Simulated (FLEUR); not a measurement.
GeAs:

```
As Ge
1.0
    -1.86660    1.86660    3.02904
     1.86660   -1.86660    3.02904
     1.86660    1.86660   -3.02904
As Ge
1 1
Direct
  0.41595 0.41595 0.00000
  0.99805 0.99805 0.00000
```

Measurements of this composition are mostly on another form, of space group No. 12.

* Program: FLEUR MaX-R8.1 (later development tree)
* Task: single point
* Functional: PBE
* Potentials or basis: all-electron
* Basis: FLAPW
* Kmax: 3.86 1/bohr
* k mesh: 10 × 10 × 10
* Occupations: fermi-dirac, width 0.05 eV
* Spin: no spin polarisation
* Gmax: 12 1/bohr
* Muffin-tin radii: As 2.15, Ge 2.15 bohr
* lmax: As 9, Ge 9
* Local orbitals a species: As 6, Ge 6
* Max iterations: 60
* Mixing factor: 0.05
* Mixer: Anderson
* Mixer history: 15
* Density convergence: 1e-05 me/bohr^3

On this cell: largest force 0.018 eV/Å; band gap on the k mesh none (metal or under the smearing width).

The same run follows on a disturbed copy (atoms moved at random, drawn with an rms of 0.05 Å):

```
As Ge
1.0
    -1.86660    1.86660    3.02904
     1.86660   -1.86660    3.02904
     1.86660    1.86660   -3.02904
As Ge
1 1
Direct
  0.43549 0.40775 0.00484
  0.01578 0.00211 0.02095
```

Task: What changes?

Result: The energy (extrapolated to zero smearing) moves by +2.9 meV/atom; largest force 0.207 eV/Å; band gap on the k mesh none (metal or under the smearing width).

Forces in eV/Å, atoms in the order of the input:
```
As   0.163  0.011 -0.127
Ge  -0.163 -0.011  0.127
```

Of two timed runs behind this (PBE single point; inputs of 2 atoms), the shorter took 3.5 min of wall time and the longer 28 min, on one thread of Arm Neoverse V1. Launch command: `inpgen -f crystal.txt -profile fastHighL; fleur_MPI`. The hosts were shared with other jobs, which can slow a run.
